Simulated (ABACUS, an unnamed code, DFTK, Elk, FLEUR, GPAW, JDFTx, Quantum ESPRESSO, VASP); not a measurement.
# Ag: programs and potentials compared

```
Ag
1.0
     0.00000    2.04275    2.04275
     2.04275    0.00000    2.04275
     2.04275    2.04275    0.00000
Ag
1
Cartesian
  0.0000 0.0000 0.0000
```

Alike in all runs: task equation of state; functional PBE; k mesh 11 × 11 × 11; occupations fermi-dirac, width 0.05 eV; no spin polarisation; no spin-orbit coupling.

| program and potentials | plane-wave cutoff (eV) | notes | equilibrium volume (Å³/atom) | bulk modulus (GPa) |
| --- | --- | --- | --- | --- |
| GPAW, GPAW PAW data sets (gpaw-data 1.2.1) | 600 | - | 17.79 | 89.9 |
| VASP, PBE PAW files Ag, 520 eV | 520 | - | 17.80 | 88.6 |
| unnamed code, unnamed-code PAW (earlier soft set) | 420 | - | 17.81 | 89.7 |
| Elk, all-electron APW+lo, large basis | - | - | 17.79 | 90.3 |
| FLEUR, all-electron, FLAPW | - | - | 17.79 | 89.9 |
| JDFTx, PseudoDojo-SR-PBE-0.5-standard | 1116 | - | 17.81 | 89.1 |
| Quantum ESPRESSO, SSSP 1.3 efficiency PBE | 816 | - | 17.77 | 89.4 |
| DFTK, PseudoDojo SR PBE 0.4.1 standard (PBE) | 1116 | - | 17.79 | 90.1 |
| ABACUS, PseudoDojo NC SR 0.4.1 PBE standard, plane waves | 1116 | - | 17.81 | 89.7 |
| unnamed code, all-electron LAPW, scalar-relativistic | - | - | 17.80 | 89.5 |

The equilibrium volume spans 17.77 (Quantum ESPRESSO, SSSP 1.3 efficiency PBE) to 17.81 Å³/atom (JDFTx, PseudoDojo-SR-PBE-0.5-standard), with all-electron results at 17.79 to 17.80. The bulk modulus spans 88.6 (VASP, PBE PAW files Ag, 520 eV) to 90.3 GPa (Elk, all-electron APW+lo, large basis), with all-electron results at 89.5 to 90.3. For a metal such a mesh isn't converged, which the comparison doesn't need.

The functional is the same throughout but for its coding, so the spread measures potentials, basis and numerics; runs on potential files found faulty are left out.

Run times: PBE equation of state in GPAW, 47 s on one thread. Each time covers all that its run computed. The hosts were shared with other jobs. The unnamed code was a development build. Quantum ESPRESSO was version 7.5.
